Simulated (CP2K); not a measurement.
## PdRh under changes of volume

One of the cells (14.811 Å³/atom); the others are scaled copies at fixed shape and fractional positions:

```
Pd Rh
1.0
     4.76902    0.00000    0.00000
     3.97127    2.64056    0.00000
     3.97127    1.19977    2.35225
Pd Rh
1 1
Direct
  0.00000 0.00000 0.00000
  0.50000 0.50000 0.50000
```

The cell comes from a database or a generator and needn't be the stable form of this composition.

| Quantity | Value |
| --- | --- |
| Program | CP2K 2026.2 |
| Functional | PBEsol |
| Potentials or basis | POTENTIAL_UZH Pd GTH-PBE-q18, Rh GTH-PBE-q17; TZVP-MOLOPT-PBE-GTH basis |
| Density cutoff | 6803 eV |
| k mesh | 11 × 11 × 11 |
| Occupations | fermi-dirac, width 0.05 eV |
| Spin | no spin polarisation |

```csv
volume (Å³/atom),energy over the lowest point (meV/atom),pressure (GPa)
13.922,2.63,4.3
14.218,0.00,-1.1
14.515,6.76,-5.9
14.811,21.76,-10.1
15.107,43.95,-13.7
15.403,?,?
15.699,106.41,-19.6
```

Problem. What does the run at 15.403 Å³/atom give?

Solution. Energy over the lowest point 72.44 meV/atom; pressure -16.9 GPa.

Worked out: A Birch-Murnaghan fit of order 3 (a polynomial in V^(-2/3)) to the other rows has its minimum at 14.15 Å³/atom with B0 = V·E''(V) = 250 GPa and B' = 5.3 at fixed shape and positions, which overstates the stiffness. It gives 72.43 meV/atom at 15.403 Å³/atom, against the run's 72.44, and -dE/dV = -17.0 GPa, against -16.9.

Energies are extrapolated to zero smearing.

Caveats: the potentials were made for another functional, which shifts forces and pressure; the basis of atomic orbitals isn't converged, which shifts pressures, moduli and gaps.

Cost: 7 timed runs behind this (PBEsol single point; inputs of 2 atoms) needed 3.6 to 6.1 min of wall time each (median 4.1 min), on one thread of Arm Neoverse V2. Launch command: `OMP_NUM_THREADS=1 cp2k.psmp -i pdrh_eos.inp -o pdrh_eos.out`. The hosts were shared, so the times are rough.
